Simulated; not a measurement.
**BPO4: ab initio molecular dynamics**

These are results of DFT PBE, scalar-relativistic, plane waves, PAW, not measurements. Cutoff 420 eV, shifted (0.5, 0.5, 0.5 steps) 2×2×2 k-points, Fermi–Dirac smearing of 0.02 eV. The mesh is coarse. No spin polarisation.

18 atoms, starting at 1.00 times the perfect crystal's volume (space group I-4, the cell as given, not relaxed at this level); constant energy, velocities drawn at 200 K, fixed cell; 79 steps of 3 fs. The run is short and not equilibrated. The time step is on the long side.

First frame:

```yaml
crystal:
  lattice:
    - [0.00000, -4.33200, 0.00000]
    - [0.00000, 0.00000, -6.64000]
    - [6.49800, 2.16600, 3.32000]
  atoms:
    - { symbol: B, position: [0.16667, 0.41667, 0.33333] }
    - { symbol: B, position: [0.50000, 0.75000, 0.00000] }
    - { symbol: B, position: [0.83333, 0.08333, 0.66667] }
    - { symbol: P, position: [0.66667, 0.66667, 0.33333] }
    - { symbol: P, position: [0.00000, 0.00000, 0.00000] }
    - { symbol: P, position: [0.33333, 0.33333, 0.66667] }
    - { symbol: O, position: [0.45267, 0.58167, 0.42533] }
    - { symbol: O, position: [0.78600, 0.91500, 0.09200] }
    - { symbol: O, position: [0.11933, 0.24833, 0.75867] }
    - { symbol: O, position: [0.22467, 0.21767, 0.17333] }
    - { symbol: O, position: [0.55800, 0.55100, 0.84000] }
    - { symbol: O, position: [0.89133, 0.88433, 0.50667] }
    - { symbol: O, position: [0.54733, 0.15633, 0.57467] }
    - { symbol: O, position: [0.88067, 0.48967, 0.24133] }
    - { symbol: O, position: [0.21400, 0.82300, 0.90800] }
    - { symbol: O, position: [0.77533, 0.04433, 0.82667] }
    - { symbol: O, position: [0.10867, 0.37767, 0.49333] }
    - { symbol: O, position: [0.44200, 0.71100, 0.16000] }
```

| Item | Value |
| --- | --- |
| Mean temperature over the second half | 158 K |
| Mean pressure over the second half (kinetic part included) | 4.4 GPa |
| Mean potential energy above the perfect crystal (as given, at volume ratio 1; besides heat the difference comes from the crystal's own forces of up to 1.34 eV/Å and pressure of 8.2 GPa; its own run had another smearing, without effect beside its gap) | 5 meV/atom |
| Drift of the conserved energy over the run | 0.068 meV/atom |
| Mean-square drift of B from first to last step (mean shift of all atoms removed) | 0.00 Å² |
| Mean-square drift of O from first to last step (mean shift of all atoms removed) | 0.02 Å² |
| Mean-square drift of P from first to last step (mean shift of all atoms removed) | 0.00 Å² |

Pair distribution functions g(r), second half of the run, up to half the cell's height:

| r (Å) | B-O | O-P |
| --- | --- | --- |
| 1.35 | 0.0 | 0.0 |
| 1.45 | 20.7 | 0.1 |
| 1.55 | 2.5 | 20.5 |
| 1.65 | 0.0 | 0.1 |
| 1.75 | 0.0 | 0.0 |
| 1.85 | 0.0 | 0.0 |
| 1.95 | 0.0 | 0.0 |

Along the run (potential energy from its first value; pressure with the kinetic part):

| t (fs) | T (K) | ΔE_pot (meV/atom) | P (GPa) |
| --- | --- | --- | --- |
| 0.0 | 200 | 0.0 | 8.5 |
| 9.0 | 141 | 7.5 | 8.7 |
| 18.0 | 175 | 2.9 | 4.4 |
| 27.0 | 138 | 7.7 | -1.6 |
| 36.0 | 149 | 6.3 | -2.3 |
| 45.0 | 141 | 7.5 | 2.1 |
| 54.0 | 194 | 0.6 | 5.4 |
| 63.0 | 146 | 6.8 | 8.2 |
| 72.0 | 141 | 7.5 | 10.5 |
| 81.0 | 178 | 2.5 | 6.3 |
| 90.0 | 126 | 9.4 | 0.2 |
| 99.0 | 155 | 5.4 | -1.3 |
| 108.0 | 141 | 7.5 | 0.4 |
| 117.0 | 174 | 3.1 | 2.1 |
| 126.0 | 157 | 5.2 | 6.5 |
| 135.0 | 104 | 12.4 | 11.1 |
| 144.0 | 235 | -4.7 | 7.8 |
| 153.0 | 186 | 2.0 | 2.7 |
| 162.0 | 132 | 8.4 | 0.4 |
| 171.0 | 113 | 10.8 | -1.0 |
| 180.0 | 159 | 5.4 | -0.5 |
| 189.0 | 248 | -6.2 | 4.6 |
| 198.0 | 127 | 9.4 | 10.2 |
| 207.0 | 134 | 8.1 | 8.6 |
| 216.0 | 187 | 1.6 | 5.4 |
| 225.0 | 152 | 6.2 | 3.0 |
| 234.0 | 124 | 9.3 | -1.0 |

Cost: 1 run of about 9.4 core-minutes (earlier runs that led there not counted), on Arm Neoverse N1 (shared hosts).